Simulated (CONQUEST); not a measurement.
# CuCl2 under changes of volume

One of the cells (29.413 Å³/atom); the others are scaled copies at fixed shape and fractional positions:

```
Cu Cl
1.0
     4.31771    0.00000    0.00000
     0.00000    4.52065    0.00000
     0.00000    0.00000    4.52065
Cu Cl
1 2
Direct
  0.00000 0.00000 0.00000
  0.00000 0.50000 0.00000
  0.00000 0.00000 0.50000
```

Measurements of this composition are mostly on another form, of space group No. 12.

```yaml
Program: CONQUEST 1.3
Functional: PBEsol
Potentials_or_basis: PseudoDojo NC PBEsol, DZP, grid of 48 × 48 × 48 points
k_mesh: 6 × 6 × 6
Occupations: fermi-dirac, width 0.05 eV
Spin: no spin polarisation
```

```csv
volume (Å³/atom),energy over the lowest point (meV/atom),pressure (GPa)
27.648,7.29,2.0
28.236,1.90,0.9
28.824,0.00,0.1
29.413,?,?
30.001,4.33,-1.3
30.589,10.25,-1.8
31.177,17.97,-2.3
```

Q: What does the run at 29.413 Å³/atom give?

A: Energy over the lowest point 0.82 meV/atom; pressure -0.6 GPa.

Worked out: A Birch-Murnaghan fit of order 3 (a polynomial in V^(-2/3)) to the other rows has its minimum at 28.92 Å³/atom with B0 = V·E''(V) = 38 GPa and B' = 5.3 at fixed shape and positions, which overstates the stiffness. It gives 0.88 meV/atom at 29.413 Å³/atom, against the run's 0.82, and -dE/dV = -0.6 GPa, against -0.6.

Energies are extrapolated to zero smearing.

Caveats: this functional lacks dispersion, which binds the layers, so the pressure and a relaxed spacing across them are unreliable; the basis of atomic orbitals isn't converged, which shifts pressures, moduli and gaps; an odd number of electrons without spin polarisation forces a metal; a magnetic or distorted state may lie lower; the run has no spin polarisation.

Cost: 7 timed runs behind this (PBEsol equation of state) took 22 to 26 s of wall time each (median 24 s), on one thread of Intel Xeon 6975P-C (Granite Rapids). Launch command: `OMP_NUM_THREADS=1 Conquest`. The hosts were shared with other jobs, which can slow a run.
